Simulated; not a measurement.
The system is Ac.

```xyz
1
Lattice="0.0000 2.6555 2.6555 2.6555 0.0000 2.6555 2.6555 2.6555 0.0000" Properties=species:S:1:pos:R:3 pbc="T T T"
Ac    0.0000    0.0000    0.0000
```

Base run:

```yaml
Program: an electronic-structure code
Functional: BLYP
Potentials_or_basis: built-in PAW earlier set
Cutoff: 590 eV
Density_cutoff: 2950 eV
k_mesh: 9 × 9 × 9
Occupations: fermi-dirac, width 0.05 eV
Spin: no spin polarisation
```

Its results: band gap on the k mesh none (metal or under the smearing width); pressure 9.5 GPa.

Q: After a change of settings the same cell gave: band gap on the k mesh none (metal or under the smearing width); pressure 2.7 GPa. Which change was it?
A. functional from BLYP to PBEsol; spin from no spin polarisation to spin-orbit coupling, no magnetisation
B. functional from BLYP to r2SCAN; k mesh from 9 × 9 × 9 to 7 × 7 × 7
C. functional from BLYP to LDA
D. functional from BLYP to r2SCAN

A: C.

LDA binds more tightly than BLYP, so the same cell stands under less pressure.

Caveats: spin-orbit coupling is left out, which moves the levels of the heavy elements; the PAW data sets come from PBE, with cores solved anew for the run's functional, which leaves a small shift of forces and pressure; the potentials were made for another functional, which shifts forces and pressure (some runs).

Not every run made on this cell is shown here.

Wall times: BLYP band structure, 0.99 s; PBEsol band structure, 1.3 s; LDA band structure, 3.5 s; r2SCAN band structure (2 runs), 2.2 to 6.9 s each; PBEsol band structure with spin-orbit coupling, 29 s. They ran on 2 threads of AMD EPYC 9R45 (Zen 5) or Arm Neoverse V1. Each time covers all that its run computed. The hosts were shared, so the times are rough. The program was a development build.
